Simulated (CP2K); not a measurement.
**PBE/SZV on InCl: a test of settings**

Which settings matter? One reference run, then one change at a time; some changes are unwise on purpose.

Program: CP2K 2026.2. Level of theory: PBE/SZV, atoms fixed, no spin polarisation. These are calculated values, not measurements.

3 further runs of the same task are left out: 3 that didn't finish.

## (1) The structure to begin with

The structure is orthorhombic, space group Cmcm (No. 63). Conventional cell: a = 4.190 Å, b = 12.117 Å, c = 4.432 Å, α = 90.00°, β = 90.00°, γ = 90.00°. In (site symmetry m2m) has 5 Cl at 2.81 to 3.12 Å as nearest neighbours. Around Cl (site symmetry m2m) lie 5 In at 2.81 to 3.12 Å.

Coordinates:

```xyz
4
Lattice="6.4105 0.0000 0.0000 -5.0415 3.9596 0.0000 0.0000 0.0000 4.4321" Properties=species:S:1:pos:R:3 pbc="T T T"
In   -0.5458    2.4052    3.3241
In    1.9149    1.5544    1.1080
Cl    4.5737    0.6351    1.1080
Cl   -3.2047    3.3245    3.3241
```

The structure type (database structure) is imposed and need not be the compound's stable one.

## (2) The reference run

A small atomic basis brings errors of its own in gap and pressure, and the grid adds noise to the pressure.

run.inp reads:

```
&GLOBAL
 PROJECT run
 RUN_TYPE ENERGY_FORCE
 PRINT_LEVEL LOW
&END GLOBAL
&FORCE_EVAL
 METHOD QS
 STRESS_TENSOR ANALYTICAL
 &DFT
  BASIS_SET_FILE_NAME BASIS_MOLOPT
  POTENTIAL_FILE_NAME GTH_POTENTIALS
  &QS
   EXTRAPOLATION USE_GUESS
  &END QS
  &MGRID
   CUTOFF 350
   REL_CUTOFF 50
  &END MGRID
  &XC
   &XC_FUNCTIONAL PBE
   &END XC_FUNCTIONAL
  &END XC
  &KPOINTS
   SCHEME MONKHORST-PACK 5 5 5
   SYMMETRY F
   FULL_GRID F
  &END KPOINTS
  &SCF
   ADDED_MOS 10
   EPS_SCF 1e-6
   MAX_SCF 80
   &DIAGONALIZATION
   &END DIAGONALIZATION
   &MIXING
    METHOD BROYDEN_MIXING
    ALPHA 0.3
   &END MIXING
   &SMEAR
    METHOD FERMI_DIRAC
    ELECTRONIC_TEMPERATURE [K] 232
   &END SMEAR
   &PRINT
    &ITERATION_INFO
    &END ITERATION_INFO
   &END PRINT
  &END SCF
  &PRINT
   &BAND_STRUCTURE
    FILE_NAME bands.bs
    ADDED_MOS 6
    &KPOINT_SET
     UNITS B_VECTOR
     SPECIAL_POINT 0.00000000 0.00000000 0.00000000
     NPOINTS 0
    &END KPOINT_SET
    &KPOINT_SET
     UNITS B_VECTOR
     SPECIAL_POINT -0.50000000 0.50000000 0.00000000
     NPOINTS 0
    &END KPOINT_SET
    &KPOINT_SET
     UNITS B_VECTOR
     SPECIAL_POINT -0.27988704 0.72011296 0.00000000
     NPOINTS 0
    &END KPOINT_SET
    &KPOINT_SET
     UNITS B_VECTOR
     SPECIAL_POINT 0.27988704 0.27988704 0.00000000
     NPOINTS 0
    &END KPOINT_SET
    &KPOINT_SET
     UNITS B_VECTOR
     SPECIAL_POINT 0.00000000 0.00000000 0.50000000
     NPOINTS 0
    &END KPOINT_SET
    &KPOINT_SET
     UNITS B_VECTOR
     SPECIAL_POINT 0.27988704 0.27988704 0.50000000
     NPOINTS 0
    &END KPOINT_SET
    &KPOINT_SET
     UNITS B_VECTOR
     SPECIAL_POINT -0.27988704 0.72011296 0.50000000
     NPOINTS 0
    &END KPOINT_SET
    &KPOINT_SET
     UNITS B_VECTOR
     SPECIAL_POINT -0.50000000 0.50000000 0.50000000
     NPOINTS 0
    &END KPOINT_SET
    &KPOINT_SET
     UNITS B_VECTOR
     SPECIAL_POINT 0.00000000 0.50000000 0.00000000
     NPOINTS 0
    &END KPOINT_SET
    &KPOINT_SET
     UNITS B_VECTOR
     SPECIAL_POINT 0.26041700 0.26041700 0.00000000
     NPOINTS 0
    &END KPOINT_SET
    &KPOINT_SET
     UNITS B_VECTOR
     SPECIAL_POINT 0.50000000 0.50000000 0.33333300
     NPOINTS 0
    &END KPOINT_SET
    &KPOINT_SET
     UNITS B_VECTOR
     SPECIAL_POINT 0.22390963 0.22390963 0.00000000
     NPOINTS 0
    &END KPOINT_SET
   &END BAND_STRUCTURE
  &END PRINT
 &END DFT
 &SUBSYS
  &CELL
   A 6.41052192 0.00000000 0.00000000
   B -5.04145867 3.95960677 0.00000000
   C 0.00000000 0.00000000 4.43211127
  &END CELL
  &COORD
   SCALED
   In 0.39256706 0.60743294 0.75000000
   In 0.60743294 0.39256706 0.25000000
   Cl 0.83960888 0.16039112 0.25000000
   Cl 0.16039112 0.83960888 0.75000000
  &END COORD
  &KIND In
   BASIS_SET SZV-MOLOPT-SR-GTH
   POTENTIAL GTH-PBE
  &END KIND
  &KIND Cl
   BASIS_SET SZV-MOLOPT-SR-GTH
   POTENTIAL GTH-PBE
  &END KIND
 &END SUBSYS
 &PRINT
  &STRESS_TENSOR
  &END STRESS_TENSOR
  &FORCES
  &END FORCES
 &END PRINT
&END FORCE_EVAL
```

Started as:

```
> cp2k.psmp -i run.inp
```

Standard output, cut to the lines that bear on the results:

```text
[...]
 CP2K| version string:                                       CP2K version 2026.2
[...]
                             - Atoms:                                          4
[...]
                             - Spherical basis functions:                     26
[...]
 Number of electrons:                                                         40
[...]
     1 NoMix/Diag. 0.30E+00    0.5     0.32467450      -142.5347849720 -1.43E+02
[...]
    12 Broy./Diag. 0.30E+00    0.8     0.00000075      -142.6264632228 -4.20E-06
  *** SCF run converged in    12 steps ***
[...]
  Overlap energy of the core charge distribution:               0.00000000000007
  Self energy of the core charge distribution:               -247.32949714109191
  Core Hamiltonian energy:                                     72.64349319315038
  Hartree energy:                                              52.88191136546020
  Exchange-correlation energy:                                -20.82237064032957
  Electronic entropic energy:                                  -0.00000000000002
  Fermi energy:                                                 0.17955383524380
  Total energy:                                              -142.62646322281086
  Total energy (extrapolated to T->0):                       -142.62646322281086
[...]
 ENERGY| Total FORCE_EVAL ( QS ) energy [hartree]           -142.626466556594238
 FORCES| Atomic forces [hartree/bohr]
 FORCES|   Atom     x               y               z               |f|
 FORCES|      1  4.60862421E-03 -1.59343149E-03 -3.01189456E-08   4.87631429E-03
 FORCES|      2 -4.60860197E-03  1.59342044E-03  3.01189751E-08   4.87628965E-03
 FORCES|      3  5.39295647E-03 -1.86465935E-03  6.23051834E-09   5.70621889E-03
 FORCES|      4 -5.39297872E-03  1.86467039E-03 -6.23050800E-09   5.70624352E-03
 FORCES| Sum     1.63619118E-13 -8.07062750E-14  3.98297457E-14
 FORCES| Total atomic force                                       1.86738125E-13
 STRESS| Analytical stress tensor [bar]
 STRESS|                        x                   y                   z
 STRESS|      x        6.01971117202E+04  -6.50273243445E+03   2.71726072990E-03
 STRESS|      y       -6.50273243445E+03   4.36358626574E+04  -9.39525454533E-04
 STRESS|      z        2.71726072990E-03  -9.39525454533E-04   3.92710355290E+04
 STRESS| 1/3 Trace                                             4.77013366355E+04
 STRESS| Determinant                                           1.01494709922E+14
[...]
```

It took 11 s on 2 threads of Arm Neoverse N1, shared host; peak memory 0.31 GiB.

Gap 0.97 eV; pressure 4.8 GPa.

## (3) Change: CUTOFF = 1000

run.inp, as its differences from that of step 2:

```diff
@@ -15,3 +15,3 @@
   &MGRID
-   CUTOFF 350
+   CUTOFF 1000
    REL_CUTOFF 50
```

Started as:

```
> cp2k.psmp -i run.inp
```

Standard output, cut to the lines that bear on the results:

```text
[...]
 CP2K| version string:                                       CP2K version 2026.2
[...]
                             - Atoms:                                          4
[...]
                             - Spherical basis functions:                     26
[...]
 Number of electrons:                                                         40
[...]
     1 NoMix/Diag. 0.30E+00    1.4     0.32467441      -142.5347918547 -1.43E+02
[...]
    12 Broy./Diag. 0.30E+00    2.1     0.00000075      -142.6264700887 -4.20E-06
  *** SCF run converged in    12 steps ***
[...]
  Overlap energy of the core charge distribution:               0.00000000000007
  Self energy of the core charge distribution:               -247.32949714109191
  Core Hamiltonian energy:                                     72.64349308203991
  Hartree energy:                                              52.88191145288172
  Exchange-correlation energy:                                -20.82237748252673
  Electronic entropic energy:                                  -0.00000000000002
  Fermi energy:                                                 0.17955386224976
  Total energy:                                              -142.62647008869695
  Total energy (extrapolated to T->0):                       -142.62647008869695
[...]
 ENERGY| Total FORCE_EVAL ( QS ) energy [hartree]           -142.626473424084196
 FORCES| Atomic forces [hartree/bohr]
 FORCES|   Atom     x               y               z               |f|
 FORCES|      1  4.43896533E-03 -1.53477068E-03  1.46655220E-14   4.69680042E-03
 FORCES|      2 -4.43894309E-03  1.53475963E-03 -9.07591509E-15   4.69677579E-03
 FORCES|      3  5.39264936E-03 -1.86455316E-03 -2.12339069E-15   5.70589394E-03
 FORCES|      4 -5.39267161E-03  1.86456421E-03 -3.96431185E-15   5.70591857E-03
 FORCES| Sum    -2.96707103E-14  2.19824159E-14 -4.98095639E-16
 FORCES| Total atomic force                                       3.69300116E-14
[...]
```

Run time: 29 s. Hardware: 2 threads of Arm Neoverse N1, shared host; peak memory 0.9 GiB.

Against the reference run the gap moves by 0.00 eV and the energy by 0.0 meV/atom.

## (4) Change: KPOINTS = 2x2x2

run.inp, as its differences from that of step 3:

```diff
@@ -15,3 +15,3 @@
   &MGRID
-   CUTOFF 1000
+   CUTOFF 350
    REL_CUTOFF 50
@@ -23,3 +23,3 @@
   &KPOINTS
-   SCHEME MONKHORST-PACK 5 5 5
+   SCHEME MONKHORST-PACK 2 2 2
    SYMMETRY F
```

Started as:

```
> cp2k.psmp -i run.inp
```

Standard output, cut to the lines that bear on the results:

```text
[...]
 CP2K| version string:                                       CP2K version 2026.2
[...]
                             - Atoms:                                          4
[...]
                             - Spherical basis functions:                     26
[...]
 Number of electrons:                                                         40
[...]
     1 NoMix/Diag. 0.30E+00    0.4     2.09953736      -142.5347849720 -1.43E+02
[...]
    13 Broy./Diag. 0.30E+00    0.6     0.00000009      -142.6284279238 -1.99E-06
  *** SCF run converged in    13 steps ***
[...]
  Overlap energy of the core charge distribution:               0.00000000000007
  Self energy of the core charge distribution:               -247.32949714109191
  Core Hamiltonian energy:                                     72.63417019256953
  Hartree energy:                                              52.88903740997468
  Exchange-correlation energy:                                -20.82213838528729
  Electronic entropic energy:                                  -0.00000000000000
  Fermi energy:                                                 0.17707234017614
  Total energy:                                              -142.62842792383486
  Total energy (extrapolated to T->0):                       -142.62842792383486
[...]
 ENERGY| Total FORCE_EVAL ( QS ) energy [hartree]           -142.628430696955490
 FORCES| Atomic forces [hartree/bohr]
 FORCES|   Atom     x               y               z               |f|
 FORCES|      1  2.40299661E-03 -8.30907561E-04 -3.85798691E-08   2.54259711E-03
 FORCES|      2 -2.40297304E-03  8.30864270E-04  3.85797688E-08   2.54256069E-03
 FORCES|      3  1.12768161E-02 -3.89905122E-03  5.72395323E-09   1.19318558E-02
 FORCES|      4 -1.12768397E-02  3.89909451E-03 -5.72394771E-09   1.19318922E-02
 FORCES| Sum     1.19906862E-12 -4.24910107E-13 -9.47113102E-14
 FORCES| Total atomic force                                       1.27565058E-12
[...]
```

Run time: 10 s. Hardware: 2 threads of Arm Neoverse N1, shared host; peak memory 0.31 GiB.

Against the reference run the gap moves by +0.01 eV and the energy by -13.4 meV/atom.

## (5) Change: KPOINTS = 7x7x7

run.inp, as its differences from that of step 4:

```diff
@@ -23,3 +23,3 @@
   &KPOINTS
-   SCHEME MONKHORST-PACK 2 2 2
+   SCHEME MONKHORST-PACK 7 7 7
    SYMMETRY F
```

Started as:

```
> cp2k.psmp -i run.inp
```

Standard output, cut to the lines that bear on the results:

```text
[...]
 CP2K| version string:                                       CP2K version 2026.2
[...]
                             - Atoms:                                          4
[...]
                             - Spherical basis functions:                     26
[...]
 Number of electrons:                                                         40
[...]
     1 NoMix/Diag. 0.30E+00    0.8     0.32573847      -142.5347849720 -1.43E+02
[...]
    12 Broy./Diag. 0.30E+00    1.1     0.00000079      -142.6264253026 -4.29E-06
  *** SCF run converged in    12 steps ***
[...]
  Overlap energy of the core charge distribution:               0.00000000000007
  Self energy of the core charge distribution:               -247.32949714109191
  Core Hamiltonian energy:                                     72.64430671762074
  Hartree energy:                                              52.88137107558153
  Exchange-correlation energy:                                -20.82260595473680
  Electronic entropic energy:                                  -0.00000000000000
  Fermi energy:                                                 0.17960017581316
  Total energy:                                              -142.62642530262636
  Total energy (extrapolated to T->0):                       -142.62642530262636
[...]
 ENERGY| Total FORCE_EVAL ( QS ) energy [hartree]           -142.626428721243371
 FORCES| Atomic forces [hartree/bohr]
 FORCES|   Atom     x               y               z               |f|
 FORCES|      1  4.55407183E-03 -1.57456991E-03 -3.01529908E-08   4.81859322E-03
 FORCES|      2 -4.55404975E-03  1.57455890E-03  3.01530104E-08   4.81856876E-03
 FORCES|      3  5.41158994E-03 -1.87110267E-03  6.24582542E-09   5.72593493E-03
 FORCES|      4 -5.41161201E-03  1.87111368E-03 -6.24581543E-09   5.72595940E-03
 FORCES| Sum     1.67477143E-13 -9.35709843E-14  2.96739914E-14
 FORCES| Total atomic force                                       1.94125393E-13
[...]
```

It took 15 s on 2 threads of Arm Neoverse N1, shared host; peak memory 0.32 GiB.

Against the reference run the gap moves by 0.00 eV and the energy by +0.3 meV/atom.

## (6) Change: ALPHA = 0.6

run.inp, as its differences from that of step 5:

```diff
@@ -23,3 +23,3 @@
   &KPOINTS
-   SCHEME MONKHORST-PACK 7 7 7
+   SCHEME MONKHORST-PACK 5 5 5
    SYMMETRY F
@@ -35,3 +35,3 @@
     METHOD BROYDEN_MIXING
-    ALPHA 0.3
+    ALPHA 0.6
    &END MIXING
```

Started as:

```
> cp2k.psmp -i run.inp
```

Standard output, cut to the lines that bear on the results:

```text
[...]
 CP2K| version string:                                       CP2K version 2026.2
[...]
                             - Atoms:                                          4
[...]
                             - Spherical basis functions:                     26
[...]
 Number of electrons:                                                         40
[...]
     1 NoMix/Diag. 0.60E+00    0.5     0.32467450      -142.5347849720 -1.43E+02
[...]
    10 Broy./Diag. 0.60E+00    0.8     0.00000007      -142.6264654727 -4.24E-07
  *** SCF run converged in    10 steps ***
[...]
  Overlap energy of the core charge distribution:               0.00000000000007
  Self energy of the core charge distribution:               -247.32949714109191
  Core Hamiltonian energy:                                     72.64349357269572
  Hartree energy:                                              52.88190933496673
  Exchange-correlation energy:                                -20.82237123923391
  Electronic entropic energy:                                  -0.00000000000002
  Fermi energy:                                                 0.17955386461972
  Total energy:                                              -142.62646547266331
  Total energy (extrapolated to T->0):                       -142.62646547266331
[...]
 ENERGY| Total FORCE_EVAL ( QS ) energy [hartree]           -142.626466556594210
 FORCES| Atomic forces [hartree/bohr]
 FORCES|   Atom     x               y               z               |f|
 FORCES|      1  4.60862885E-03 -1.59343309E-03 -3.01189608E-08   4.87631920E-03
 FORCES|      2 -4.60860661E-03  1.59342205E-03  3.01189679E-08   4.87629456E-03
 FORCES|      3  5.39295486E-03 -1.86465879E-03  6.23052142E-09   5.70621718E-03
 FORCES|      4 -5.39297711E-03  1.86466984E-03 -6.23052354E-09   5.70624182E-03
 FORCES| Sum     1.15490950E-13 -6.00283712E-14  5.05576208E-15
 FORCES| Total atomic force                                       1.30257920E-13
[...]
```

Run time: 9.7 s. Hardware: 2 threads of Arm Neoverse N1, shared host; peak memory 0.31 GiB.

Against the reference run the gap moves by 0.00 eV and the energy by 0.0 meV/atom.

## (7) Change: EPS_SCF = 1e-4

run.inp, as its differences from that of step 6:

```diff
@@ -29,3 +29,3 @@
    ADDED_MOS 10
-   EPS_SCF 1e-6
+   EPS_SCF 1e-4
    MAX_SCF 80
@@ -35,3 +35,3 @@
     METHOD BROYDEN_MIXING
-    ALPHA 0.6
+    ALPHA 0.3
    &END MIXING
```

Started as:

```
> cp2k.psmp -i run.inp
```

Standard output, cut to the lines that bear on the results:

```text
[...]
 CP2K| version string:                                       CP2K version 2026.2
[...]
                             - Atoms:                                          4
[...]
                             - Spherical basis functions:                     26
[...]
 Number of electrons:                                                         40
[...]
     1 NoMix/Diag. 0.30E+00    0.5     0.32467450      -142.5347849720 -1.43E+02
[...]
     8 Broy./Diag. 0.30E+00    0.8     0.00004693      -142.6271040003 -5.61E-03
  *** SCF run converged in     8 steps ***
[...]
  Overlap energy of the core charge distribution:               0.00000000000007
  Self energy of the core charge distribution:               -247.32949714109191
  Core Hamiltonian energy:                                     72.64335149090711
  Hartree energy:                                              52.88153479475548
  Exchange-correlation energy:                                -20.82249314485502
  Electronic entropic energy:                                  -0.00000000000002
  Fermi energy:                                                 0.17956216747658
  Total energy:                                              -142.62710400028428
  Total energy (extrapolated to T->0):                       -142.62710400028428
[...]
 ENERGY| Total FORCE_EVAL ( QS ) energy [hartree]           -142.626466555435343
 FORCES| Atomic forces [hartree/bohr]
 FORCES|   Atom     x               y               z               |f|
 FORCES|      1  4.60807696E-03 -1.59324227E-03 -3.01210417E-08   4.87573525E-03
 FORCES|      2 -4.60805471E-03  1.59323122E-03  3.01210479E-08   4.87571061E-03
 FORCES|      3  5.39030149E-03 -1.86374137E-03  6.23213969E-09   5.70340969E-03
 FORCES|      4 -5.39032374E-03  1.86375242E-03 -6.23213718E-09   5.70343433E-03
 FORCES| Sum     1.07580611E-13 -6.97705782E-14  8.67950205E-15
 FORCES| Total atomic force                                       1.28517918E-13
[...]
```

Wall time 8.1 s (2 threads of Arm Neoverse N1, shared host); peak memory 0.32 GiB.

Against the reference run the gap moves by 0.00 eV and the energy by 0.0 meV/atom.

## (8) Change: MAX_SCF = 4

run.inp, as its differences from that of step 7:

```diff
@@ -29,4 +29,4 @@
    ADDED_MOS 10
-   EPS_SCF 1e-4
-   MAX_SCF 80
+   EPS_SCF 1e-6
+   MAX_SCF 4
    &DIAGONALIZATION
```

Started as:

```
> cp2k.psmp -i run.inp
```

Standard output:

```text
[... start of the log left out ...]
 * /| |                                                                        *
 *******************************************************************************

 ===== Routine Calling Stack =====

            4 scf_env_do_scf
            3 qs_energies
            2 qs_forces
            1 CP2K

Program received signal SIGABRT: Process abort signal.

Backtrace for this error:
#0  0x5aaaee06f957 in ???
#1  0x5aab0e924cac in __pthread_kill_implementation
#2  0x5aab0e8cbfb7 in raise
#3  0x5aab0e8b5d37 in abort
#4  0x5aaaee742d83 in ???
#5  0x5aaaee744297 in ???
#6  0x5aaaef6199ab in ???
#7  0x5aaaef623c7b in ???
#8  0x5aaaef49555b in ???
#9  0x5aaaee324d13 in ???
#10  0x5aaaee11a0cf in ???
#11  0x5aaaee9f745f in ???
#12  0x5aaaee9f9d0b in ???
#13  0x5aaaee110db3 in ???
#14  0x5aaaee10ef13 in ???
#15  0x5aab0e8b6573 in __libc_start_call_main
#16  0x5aab0e8b6657 in __libc_start_main_impl
#17  0x5aaaee10f06f in ???
#18  0xffffffffffffffff in ???
```

It took 4 s on 2 threads of Arm Neoverse N1, shared host; peak memory 0.3 GiB.

The run did not converge: «SCF run NOT converged».

## (9) What moved

| change | ends | gap (eV) | energy (meV/atom) | pressure (GPa) | time |
| --- | --- | --- | --- | --- | --- |
| none | converged | 0.97 | 0 | 4.8 | 11 s |
| CUTOFF = 1000 | converged | 0.00 | 0.0 | 0.0 | 29 s |
| KPOINTS = 2x2x2 | converged | +0.01 | -13.4 | +0.1 | 10 s |
| KPOINTS = 7x7x7 | converged | 0.00 | +0.3 | 0.0 | 15 s |
| ALPHA = 0.6 | converged | 0.00 | 0.0 | 0.0 | 9.7 s |
| EPS_SCF = 1e-4 | converged | 0.00 | 0.0 | 0.0 | 8.1 s |
| MAX_SCF = 4 | not converged | – | – | – | 4 s |

The first row holds values, the others changes from it. Keys are the program's: temperature in eV (tblite) or K (CP2K), cutoffs in Ry, CUTOFP in Å. Among the numerical settings, KPOINTS = 2x2x2 moves the energy most (-13.4 meV/atom). 1 of the 6 changes gave no result. The changed runs test settings; they are no properties of the crystal.
